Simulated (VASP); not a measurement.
YbAg: electric field gradients with PBEsol

Crystal: YbAg.

```xyz
2
Lattice="3.6438 0.0000 0.0000 0.0000 3.6438 0.0000 0.0000 0.0000 3.6438" Properties=species:S:1:pos:R:3 pbc="T T T"
Yb    1.8219    1.8219    1.8219
Ag    0.0000    0.0000    0.0000
```

The cell comes from a database or a generator and needn't be the stable form of this composition.

```json
{
  "Program": "VASP 6.6.1",
  "Task": "electric field gradients",
  "Functional": "PBEsol",
  "Potentials or basis": "VASP PAW PBE potentials, release 64 (Yb, Ag)",
  "Cutoff": "520 eV",
  "k mesh": "10 × 10 × 10",
  "Occupations": "fermi-dirac, width 0.05 eV",
  "Spin": "no spin polarisation",
  "Dipole correction": "no",
  "Further INCAR settings": "ALGO = Normal; EDIFF = 1e-08; NBANDS = 24"
}
```

| Item | Value |
| --- | --- |
| Pressure | -3.0 GPa |
| Band gap on the k mesh | none (metal or under the smearing width) |

Levels at points of the mesh, in eV from the Fermi level:
```tsv
k point	band 15	band 16	band 17	band 18	band 19	band 20
(0.00, 0.00, 0.00)	-0.34	-0.34	-0.30	1.74	1.74	6.01
(0.50, 0.00, 0.00)	-0.31	-0.28	-0.26	-0.26	1.50	2.79
(0.50, 0.50, 0.00)	-0.35	-0.28	-0.27	0.66	0.66	1.56
(0.50, 0.50, 0.50)	-0.34	-0.34	-0.29	-0.29	-0.29	2.50
```

Electric field gradients, principal values (V/Å²):
```
atom    Vxx    Vyy    Vzz
1 Yb  0.000  0.000  0.000
2 Ag  0.000  0.000  0.000
```

Wall time 3 min on 1 thread of AMD EPYC 7R43 64-Core Processor (Zen 3), on a shared host, peak memory 0.18 GiB.

Caveat: the PAW data sets were made with another functional, which shifts forces and pressure a little; without U or exact exchange the f levels are misplaced, which can shift volumes. The run has no spin-orbit coupling, so splittings on Yb are missing.
